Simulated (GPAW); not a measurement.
The system is HfS2.

```
Hf S
1.0
     3.63966    0.00000    0.00000
    -1.81983    3.15204    0.00000
     0.00000    0.00000    6.05556
Hf S
1 2
Direct
  0.00000 0.00000 0.00000
  0.33333 0.66667 0.23605
  0.66667 0.33333 0.76395
```

The cell is a database's computed one.

```yaml
Program: GPAW 26.7.0
Task: relaxation of cell and atoms
Functional: revPBE
Dispersion: D4
Potentials_or_basis: the program's PAW data sets (release 1.2.1) made for this functional
Cutoff: 600 eV
Basis: pw
k_mesh: 6 × 6 × 3
Occupations: fermi-dirac, width 0.05 eV
Spin: no spin polarisation
```

At the start: pressure -0.0 GPa; volume 23.16 Å³/atom.

Q: How do energy, volume and symmetry change on relaxing?

A: Over 13 steps the energy falls by 10.6 meV/atom and the volume is 21.64 Å³/atom (-6.6 %); space group P-3m1 (No. 164, to 0.05 Å).

The path:
```tsv
step	energy change (eV)	largest force (eV/Å)	pressure (GPa)	volume (Å³)
1	0.0000	0.2992	-0.05	69.47
2	-0.0024	0.2458	-0.29	69.46
3	-0.0090	0.0007	-1.26	69.23
4	-0.0106	0.0335	-1.28	68.98
5	-0.0167	0.0894	-0.74	67.50
6	-0.0187	0.0416	-0.16	66.79
7	-0.0203	0.0336	0.40	66.29
8	-0.0220	0.0934	0.77	65.91
9	-0.0257	0.1596	1.14	65.23
10	-0.0293	0.1501	1.01	64.72
11	-0.0313	0.0730	0.42	64.75
12	-0.0318	0.0136	0.04	64.90
13	-0.0318	0.0005	0.00	64.91
```

Final structure:
```cif
data_structure
_symmetry_space_group_name_H-M 'P 1'
_symmetry_Int_Tables_number 1
_cell_length_a 3.6131
_cell_length_b 3.6131
_cell_length_c 5.7411
_cell_angle_alpha 90.000
_cell_angle_beta 90.000
_cell_angle_gamma 120.000
_cell_volume 64.91
loop_
_atom_site_label
_atom_site_type_symbol
_atom_site_fract_x
_atom_site_fract_y
_atom_site_fract_z
_atom_site_occupancy
Hf1 Hf 0.00000 0.00000 0.00000 1
S1 S 0.33333 0.66667 0.25388 1
S2 S 0.66667 0.33333 0.74612 1
```

Caveat: the real-space grid changes only in steps as the cell moves.

Time and hardware: the revPBE+D4 cell relaxation behind this (3 atoms in its input) took 6.8 min on one thread of Arm Neoverse V1. The host was shared with other jobs.
